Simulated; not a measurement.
**SnSb: levels along high-symmetry lines**

```
CELL_PARAMETERS angstrom
2.15341 1.24327 3.57375
-2.15341 1.24327 3.57375
0.00000 -2.48655 3.57375
ATOMIC_POSITIONS crystal
Sn 0.00000 0.00000 0.00000
Sb 0.50000 0.50000 0.50000
```

Atom numbers follow the list: Sn1, Sb2.

The cell is COD entry 9013158, as deposited and not checked against the literature; nothing was relaxed. It is an old determination, and later ones may differ.

No spin–orbit coupling, which matters for the heavy atoms here.

Theory: DFT, PBE, all-electron LAPW, scalar-relativistic.

Numerical set-up: a Γ-centred 12×12×12 k mesh, Fermi–Dirac smearing of 0.05 eV, basis error target 0.5 meV/atom, no spin polarisation.

Points in fractions of the reciprocal vectors of this cell: Γ (0, 0, 0), T (0.5, 0.5, 0.5), H2 (0.753, 0.247, 0.5), H0 (0.5, -0.247, 0.247), L (0.5, 0, 0), S0 (0.374, -0.374, 0), S2 (0.626, 0, 0.374), F (0.5, 0, 0.5). The path joins them by straight lines in the order Γ–T–H2–H0–L–Γ–S0–S2–F; legs that retrace an earlier one aren't tabulated. Energies are in eV from the Fermi level.

Question: List the levels at L between -8 and 1.5 eV.

Answer: -0.26, -0.18, 0.81, 0.90, 1.22.

Question: List the levels at S0 between -8 and 1.5 eV.

Answer: -7.03, -4.70, -2.38, -1.70.

Question: List the levels at F between -8 and 1.5 eV.

Answer: -5.55, -5.18, -2.99, -2.85.

Question: What is the band gap?

Answer: none: with an odd electron count and no spin polarisation the bands can't all be full, a metal in this set-up (spin order or a larger cell could open a gap).

Run time: the run behind this (2 atoms in its input) needed 71 s of wall time on one thread (processor not recorded). The program was a development build.
